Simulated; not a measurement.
**How much do the gradients of LiH2N depend on the method?**

Cell: a computed structure from the Materials Project (it need not be an observed phase), its atoms then relaxed with PBE in this cell.

Space group Fddd:1 (No. 70); a = 6.8518, b = 6.9089, c = 10.7267 Å.

| site | Wyckoff | site symmetry | x | y | z |
| --- | --- | --- | --- | --- | --- |
| Li | 16g | ..2 | 0.5000 | 0.5000 | 0.6179 |
| H | 32h | 1 | 0.5957 | 0.8273 | 0.4575 |
| N | 16f | .2. | 0.5000 | 0.7338 | 0.5000 |

One atom of each set is listed; the run and its k-mesh use a cell of 16 atoms with edges of 6.38, 6.36, 4.87 Å.

First run. Level of theory: DFT, PBE, plane waves and PAW, scalar-relativistic, 420 eV cutoff, Γ-centred 6×6×6 k-points, Fermi–Dirac smearing 0.02 eV.

```
site  V_zz (10²¹ V/m²)     η
  Li              0.11  0.35
   H              3.66  0.09
   N             -6.56  0.91
```

Second run. The same atoms and settings, except that the functional is r2SCAN and the cutoff is 500 eV.

Question: Given the first result, estimate the second.

Answer: 

| site | V_zz | η | change of V_zz |
| --- | --- | --- | --- |
| Li | 0.11 | 0.25 | 0.00 |
| H | 3.62 | 0.09 | -0.04 |
| N | -6.92 | 0.89 | -0.36 |

The largest change of V_zz is on N, from -6.56 to -6.92. In per cent, |V_zz| changes by -1 on H, +5 on N (all sites that start above 0.5).

With these PAW files V_zz is typically within 2 to 3 % of all-electron values, but misses above 10 % occur on Li.
For the second run: The largest force is 0.3 eV/Å, so the atoms aren't at the calculated equilibrium and relaxing them would move these values.

Of two timed runs behind this (inputs of 16 atoms), the shorter took 30 s of wall time and the longer 48 s, on one thread of Arm Neoverse V2. Launch command: `dft run input.yaml --threads 1 --pin off --max-ram 2560MiB --backend cpu --events-out ev --progress --plain --runs-dir out`. The hosts were shared, and the program was a development build.
